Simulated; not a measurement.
## PbS: the effect of functional

Crystal: PbS.

```
Pb S
1.0
     4.14352    0.00000    0.00000
    -2.07176    3.58839    0.00000
     0.00000    0.00000    3.83802
Pb S
1 1
Direct
  0.00000 0.00000 0.00000
  0.66667 0.33333 0.50000
```

Measurements of this composition are mostly on another form, of space group No. 225.

The cell isn't the ideal one: volume scaled by 1.04.

Alike in all runs:

| Property | Result |
| --- | --- |
| Program | unnamed code |
| Task | single point |
| Potentials or basis | all-electron LAPW, scalar-relativistic |
| Cutoff | 166 eV (chosen from the basis error) |
| Basis error allowed | 0.001 eV/atom |
| k mesh | 8 × 8 × 7 |
| Occupations | fermi-dirac, width 0.05 eV |
| Spin | no spin polarisation |

One run gave: gap on the mesh 0.24 eV; pressure -5.8 GPa. Which functional did it use?
A. PBEsol
B. LDA
C. r2SCAN

B.

| functional | gap on the mesh (eV) | pressure (GPa) |
| --- | --- | --- |
| LDA | 0.24 | -5.8 |
| PBEsol | 0.28 | -4.4 |
| r2SCAN | 0.49 | -2.8 |

Caveats: spin-orbit coupling is left out, which as a rule narrows the gap of such compounds by several tenths of an eV; an odd mesh through Γ misses points on the zone boundary, where band edges often lie.

Runs at the PBE level aren't shown here.

Wall time of the runs with 2 atoms in the input: LDA single point, 16 s; PBEsol single point, 16 s; r2SCAN single point, 19 s. They ran on one thread of Intel Xeon at 2.7 GHz. Each time covers all that its run computed. The hosts were shared, so the times are rough. The program was a development build.
